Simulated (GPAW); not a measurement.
Runs of GPAW 26.7.0 on WC (Qusongite). The structure is hexagonal, space group P-6m2 (No. 187). Conventional cell: a = 2.907 Å, b = 2.907 Å, c = 2.837 Å, α = 90.00°, β = 90.00°, γ = 120.00°. Around W (site symmetry -6m2) lie 6 C at 2.20 Å. C (site symmetry -6m2) has 6 W at 2.20 Å as nearest neighbours. 

```csv
task,level,potentials or basis,spin,U,cell,k mesh,cutoff (eV),maxiter,optimizer,fmax,max steps,band path,grid spacing,gap on the mesh (eV),pressure (GPa),relaxed volume (Å³/atom)
relaxation of cell and atoms,TASK,"GPAW PAW data sets (gpaw-data 1.2.1), pw",off,-,relaxed,7 × 7 × 7,800,150,BFGS,0.02 eV/Å,40,-,-,none,0.0,(a)
band structure,PBE,"GPAW PAW data sets (gpaw-data 1.2.1), pw","SOC, no magnetisation",-,as given,7 × 7 × 7,800,150,-,-,-,"GMKGALHA,LM,KH",-,-,5.7,-
single point,LDA+U,"the program's PAW data sets (release 1.2.1) made for this functional, pw",off,W d U = 5.3 eV,as given,8 × 8 × 8,600,120,-,-,-,-,-,none,-5.8,-
relaxation of cell and atoms,PBEsol+D4,"PAW data sets generated in the run's folder for this functional, pw",off,-,relaxed,7 × 7 × 7,800,150,BFGS,0.02 eV/Å,40,-,-,none,0.0,10.18
```

Alike in all rows: smearing fermi-dirac 0.05 eV.

Q: Fill in the values left out.

A: (a) 10.56.

Caveats: the real-space grid changes only in steps as the cell moves (some runs); the PAW data sets were made with another functional, which shifts forces and pressure a little (some runs); spin-orbit coupling was added after a scalar SCF, so levels and gaps hold it while energy, forces, pressure and moments don't (some runs); this program's spin-orbit splittings come out too wide for heavy elements (some runs); the cutoff is short for stress and forces, so pressures can be off by a GPa or more (some runs); U without spin polarisation on a metal has little footing (some runs); the U is typed as a test and isn't derived for this compound (some runs).

A k mesh can miss the band edges, and rows without SOC leave out spin-orbit coupling on W.

A gap of «none» marks a metal or a gap under the smearing width.

Wall time of the runs with 2 atoms in the input: LDA+U single point, 13 s; PBE band structure, 28 s; PBEsol+D4 cell relaxation, 70 s; TASK cell relaxation, 3.6 min. They ran on one thread of Arm Neoverse V1 or Arm Neoverse V2. Each time covers all that its run computed. The hosts were shared with other jobs, which can slow a run.
